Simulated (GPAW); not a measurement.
MnPt in GPAW: the effect of starting spin order

The system is MnPt.

```
CELL_PARAMETERS angstrom
5.66000 0.00000 0.00000
0.00000 2.83000 0.00000
0.00000 0.00000 3.66000
ATOMIC_POSITIONS crystal
Pt 0.25000 0.50000 0.50000
Pt 0.75000 0.50000 0.50000
Mn 0.00000 0.00000 0.00000
Mn 0.50000 0.00000 0.00000
```

Alike in all runs:

```yaml
Program: GPAW 26.7.0
Task: single point
Functional: PBEsol
Potentials_or_basis: PAW data sets generated in the run's folder for this functional
Cutoff: 600 eV
Basis: pw
k_mesh: 4 × 7 × 5
Occupations: fermi-dirac, width 0.05 eV
```

| starting spin order | spin | starting moments | energy over the lowest run (meV/atom) | pressure (GPa) | final net moment (μB) | final largest site moment (μB) |
| --- | --- | --- | --- | --- | --- | --- |
| nm | no spin polarisation | - | ? | ? | ? | ? |
| fm | collinear spin, ferromagnetic start | [0.0, 0.0, 4.0, 4.0] μB | 105.5 | -3.8 | 8.23 | 3.59 |
| afm | collinear spin, antiferromagnetic start | [0.0, 0.0, 4.0, -4.0] μB | 0.0 | -6.6 | 0.00 | 3.57 |
| fm  larger moments | collinear spin, ferromagnetic start | [0.0, 0.0, 5.5, 5.5] μB | 105.5 | -3.8 | 8.24 | 3.59 |
| afm larger moments | collinear spin, antiferromagnetic start | [0.0, 0.0, 5.5, -5.5] μB | 0.0 | -6.6 | 0.00 | 3.57 |

Task: What does the run with starting spin order nm give?

Result: Energy over the lowest run 526.6 meV/atom; pressure -28.4 GPa; final net moment 0.00 μB; final largest site moment 0.00 μB.

Caveats: the pressure on the cell as given is tens of GPa (some runs).

Cost: 5 timed runs behind this (PBEsol single point; inputs of 4 atoms) needed 99 s to 3.1 min of wall time each (median 3 min), on one thread of Arm Neoverse V1. The hosts were shared with other jobs, which can slow a run.
